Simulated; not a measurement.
Crystal: NbRu.

```
Ru Nb
1.0
     2.32893   -1.63712    0.00000
     2.32893    1.63712    0.00000
    -0.01449    0.00000    4.23709
Ru Nb
1 1
Direct
  0.50000 0.50000 0.50000
  0.00000 0.00000 0.00000
```

The cell comes from a database or a generator and needn't be the stable form of this composition.

Base run:

```yaml
Program: an electronic-structure code
Functional: PBEsol
Potentials_or_basis: all-electron LAPW, scalar-relativistic
Cutoff: 263 eV
Density_cutoff: 1053 eV
Basis_error_allowed: 0.001 eV/atom
k_mesh: 10 × 10 × 6
Occupations: fermi-dirac, width 0.05 eV
Spin: no spin polarisation
```

Its results: pressure -10.2 GPa.

**Question.** The run is repeated on the same cell with these changes: functional from PBEsol to LDA. What comes out?

**Answer.** Pressure -14.7 GPa.

LDA binds more tightly than PBEsol, so the same cell stands under less pressure.

Not every run made on this cell is shown here.

Timing: of two timed runs behind this (inputs of 2 atoms), the shorter took 43 s of wall time and the longer 67 s, on one thread of AMD EPYC 7R43 (Zen 3) or Arm Neoverse V1. The hosts were shared, and the program was a development build.
